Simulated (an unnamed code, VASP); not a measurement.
One calculation of HgSe, two programs

The input INCAR:

```
SYSTEM = HgSe
PREC     = Accurate       ! precision mode
ENCUT    = 520            ! plane-wave cutoff, eV
EDIFF    = 1E-7           ! SCF threshold, eV
ISMEAR   = -1             ! smearing method
SIGMA    = 0.05           ! smearing width, eV
LREAL    = .False.        ! projectors in reciprocal space
LASPH    = .True.         ! aspherical terms in the spheres
NELM     = 60             ! most SCF steps
ALGO     = Normal         ! electronic algorithm
ISIF     = 2              ! what is computed and relaxed
LWAVE    = .False.        ! write WAVECAR
LCHARG   = .True.         ! write CHGCAR
GGA      = PE             ! functional
LELF     = .True.         ! ELF
LVHAR    = .True.       
NBANDS   = 16             ! bands
```

Contents of KPOINTS:

```
Automatic mesh
0
Gamma
  8 8 8
  0 0 0
```

The input POSCAR:

```
HgSe
1.0
    0.0000000000      2.9046120000      2.9046120000
    2.9046120000      0.0000000000      2.9046120000
    2.9046120000      2.9046120000      0.0000000000
Hg Se
1 1
Direct
   -0.0127560000      0.0059270000      0.0115970000
    0.4977170000      0.4954120000      0.5124020000
```

input.yaml

```yaml
crystal:
  lattice:
    - [0.0, 2.904612, 2.904612]
    - [2.904612, 0.0, 2.904612]
    - [2.904612, 2.904612, 0.0]
  atoms:
    - { symbol: Hg, position: [-0.012756, 0.005927, 0.011597] }
    - { symbol: Se, position: [0.497717, 0.495412, 0.512402] }
hamiltonian:
  xc: pbe
  pseudopotentials: { kind: paw }
kpoints:
  mp_grid: { grid: [8, 8, 8] }
scf:
  occupations: { method: fermi_dirac, width: 0.05 }
output:
  forces: true
  stress: true
  eigenvalues: true
  write_density: true
  write_potential: true
  elf: true
  volumetric_format: npy
```

Change from the starting cell: atoms moved at random, drawn with an rms of 0.05 Å.

Alike in both runs: task single point; functional PBE; k mesh 8 × 8 × 8; occupations fermi-dirac, width 0.05 eV; no spin polarisation.

|  | VASP | unnamed code |
| --- | --- | --- |
| version | VASP 6.6.1 | unnamed code |
| potentials or method | VASP PAW PBE potentials, release 64 (Hg, Se) | unnamed-code PAW |
| plane-wave cutoff (eV) | 520 | 420 |
| valence electrons in the cell | 18 | 36 |

VASP gave:

| Property | Result |
| --- | --- |
| gap on the k mesh at the Fermi level (eV) | none |
| pressure (GPa) | -0.1 |
| rms of the force components (eV/Å) | 0.037 |

Problem. Estimate the unnamed code's values.

Solution. gap on the k mesh at the Fermi level (eV): none; pressure (GPa): -0.4; rms of the force components (eV/Å): 0.035.

Atom by atom the forces differ by 0.001 eV/Å (rms over components). A gap of «none» marks a metal or a gap that the smearing closes. With one functional, cell and mesh, what is left measures potentials, basis and numerics. The two sets of potentials don't hold the same shells in valence.

Spin-orbit coupling is left out, which matters for the levels of Hg.

Cost of the runs:

|  | VASP | unnamed code |
| --- | --- | --- |
| wall time | not given | 12 s |
| run on | 1 core | 2 threads |
| processor | Intel Xeon Platinum 8488C (Sapphire Rapids) | Intel Xeon Platinum 8488C (Sapphire Rapids) |
| launch command | `mpirun -np 1 vasp_std > vasp.out` | `dft run input.yaml --threads 2 --pin off --max-ram 5120MiB --backend cpu --events-out ev --progress --plain --runs-dir out` |

Each time is that of a single run on a host shared with other jobs, which can slow it. A run may also have computed things that aren't shown. The unnamed code was a development build.
